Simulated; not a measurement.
SnPt3: the effect of functional

The system is SnPt3.

```
CELL_PARAMETERS angstrom
4.00000 0.00000 0.00000
0.00000 4.00000 0.00000
0.00000 0.00000 4.00000
ATOMIC_POSITIONS crystal
Pt 0.50000 0.50000 0.00000
Pt 0.50000 0.00000 0.50000
Pt 0.00000 0.50000 0.50000
Sn 0.00000 0.00000 0.00000
```

Alike in all runs:

```yaml
Program: an electronic-structure code
Task: band structure
Potentials_or_basis: all-electron LAPW, scalar-relativistic
Cutoff: 239 eV
Density_cutoff: 957 eV
Basis_error_allowed: 0.002 eV/atom
k_mesh: 7 × 7 × 7
Occupations: fermi-dirac, width 0.05 eV
Spin: no spin polarisation
```

Problem. One run gave: pressure 4.4 GPa. Which functional did it use?
A. PBEsol
B. LDA
C. r2SCAN

Solution. C.

```csv
functional,pressure (GPa)
PBEsol,1.0
LDA,-3.6
r2SCAN,4.4
```

Not every run made on this cell is shown here.

Timing: 3 timed runs behind this (inputs of 4 atoms) needed 32 to 34 s of wall time each, on 2 threads of Intel Xeon Platinum 8259CL (Skylake/Cascade Lake). The hosts were shared, so the times are rough. The program was a development build.
